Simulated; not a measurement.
# CdSe: frozen-core PAW against all-electron methods

```yaml
crystal:
  lattice:
    - [4.29850, 0.00000, 0.00000]
    - [-2.14925, 3.72261, 0.00000]
    - [0.00000, 0.00000, 7.01520]
  atoms:
    - { symbol: Cd, position: [0.66667, 0.33333, 0.00000] }
    - { symbol: Cd, position: [0.33333, 0.66667, 0.50000] }
    - { symbol: Se, position: [0.66667, 0.33333, 0.37500] }
    - { symbol: Se, position: [0.33333, 0.66667, 0.87500] }
```

Atoms are numbered in the order listed.

The cell is COD entry 9011664, as deposited and not checked against the literature; nothing was relaxed. Its inner coordinates are ideal values, not refined ones.

Methods: DFT, PBE, PAW with the program's default frozen-core files, scalar-relativistic; DFT, PBE, all-electron LAPW, scalar-relativistic.

For PAW: a Γ-centred 7×7×4 k mesh, Fermi–Dirac smearing of 0.02 eV, cutoff 420 eV, no spin polarisation. LAPW targets a basis error of 0.5 meV/atom. The runs share mesh, smearing and spin set-up. Plane-wave (PAW) pressures include the program's estimate of the Pulay term.

Stress and pressure are positive in compression.

Levels count from the top of the valence band.

PAW results:

```
                      quantity     PAW
                pressure (GPa)    2.99
               stress xx (GPa)    2.93
               stress zz (GPa)    3.12
        force on Cd1, z (eV/Å)  -0.021
        force on Se3, z (eV/Å)   0.021
                 band gap (eV)   0.669
highest filled level at A (eV)  -0.403
  lowest empty level at A (eV)   2.382
highest filled level at H (eV)  -1.136
  lowest empty level at H (eV)   3.763
```

Q: What does all-electron LAPW give for the same quantities?

A: 
| quantity | LAPW |
| --- | --- |
| pressure (GPa) | 3.01 |
| stress xx (GPa) | 2.95 |
| stress zz (GPa) | 3.14 |
| force on Cd1, z (eV/Å) | -0.021 |
| force on Se3, z (eV/Å) | 0.021 |
| band gap (eV) | 0.669 |
| highest filled level at A (eV) | -0.402 |
| lowest empty level at A (eV) | 2.383 |
| highest filled level at H (eV) | -1.136 |
| lowest empty level at H (eV) | 3.764 |

Timing: of two timed runs behind this (inputs of 4 atoms), the shorter needed 69 s of wall time and the longer 3.1 min, on one thread of Arm Neoverse V1. Launch command: `dft run input.yaml --threads 1 --pin off --max-ram 4096MiB --backend cpu --events-out ev --progress --plain --runs-dir out`. The hosts were shared with other jobs. The program was a development build.
